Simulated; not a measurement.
# ZnO (zincite): the effect of functional

ZnO (zincite):

```
Zn O
1.0
     3.24931    0.00000    0.00000
    -1.62465    2.81398    0.00000
     0.00000    0.00000    5.20571
Zn O
2 2
Direct
  0.66667 0.33333 0.00000
  0.33333 0.66667 0.50000
  0.33333 0.66667 0.87901
  0.66667 0.33333 0.37901
```

Alike in all runs:

- Program: an electronic-structure code
- Task: band structure
- Potentials or basis: all-electron LAPW, scalar-relativistic
- Cutoff: 397 eV (chosen from the basis error)
- Basis error allowed: 0.002 eV/atom
- k mesh: 9 × 9 × 5
- Occupations: fermi-dirac, width 0.05 eV
- Spin: no spin polarisation

| functional | gap on the mesh (eV) | pressure (GPa) | largest force (eV/Å) |
| --- | --- | --- | --- |
| LDA | 0.75 | -7.1 | 0.05 |
| PBEsol | ? | ? | ? |
| r2SCAN | 1.26 | -1.1 | 0.07 |

Question: What does the run with functional PBEsol give?

Answer: gap on the mesh 0.72 eV; pressure -1.5 GPa; largest force 0.06 eV/Å.

Runs at the PBE level aren't shown here.

Wall time of the runs with 4 atoms in the input: LDA band structure, 29 s; PBEsol band structure, 31 s; r2SCAN band structure, 34 s. They ran on 2 threads of Arm Neoverse V2. This isn't a like-for-like benchmark. The hosts were shared with other jobs. The program was a development build.
